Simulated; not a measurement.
A run of the program:

input.yaml

```yaml
crystal:
  lattice:
    - [3.1452826441, 0.0, 0.0]
    - [-1.572641322, 2.7238946718, 0.0]
    - [0.0, 0.0, 5.09689373]
  atoms:
    - { symbol: Ga, position: [0.6666666667, 0.3333333333, 0.49717421] }
    - { symbol: Al, position: [0.0, 0.0, 0.99926377] }
    - { symbol: "N", position: [0.0, 0.0, 0.62815839] }
    - { symbol: "N", position: [0.6666666667, 0.3333333333, 0.11180364] }
hamiltonian:
  xc: pbesol
  pseudopotentials: { kind: paw }
kpoints:
  mp_grid: { grid: [10, 10, 5] }
scf:
  occupations: { method: fermi_dirac, width: 0.05 }
output:
  forces: true
  stress: true
  eigenvalues: true
relax:
  f_tol: 0.01
  max_steps: 40
  cell: { stress_tol: 0.05, p_target: 2.0 }
```

Potentials or basis: built-in PAW.

Command:

```bash
$ dft run input.yaml --threads 2 --pin off --max-ram 5632MiB --backend cpu --events-out ev --progress --plain --runs-dir out
```

Hardware: 2 threads of Arm Neoverse V2 (shared host).

**Question.** How long does it take, and how much memory?

**Answer.** Run time: 8.4 s on 2 threads of Arm Neoverse V2, with other jobs on the host, peak memory 0.37 GiB. Counts: scf iterations 24, plane waves 845, k points 58, bands 17, ion steps 4.
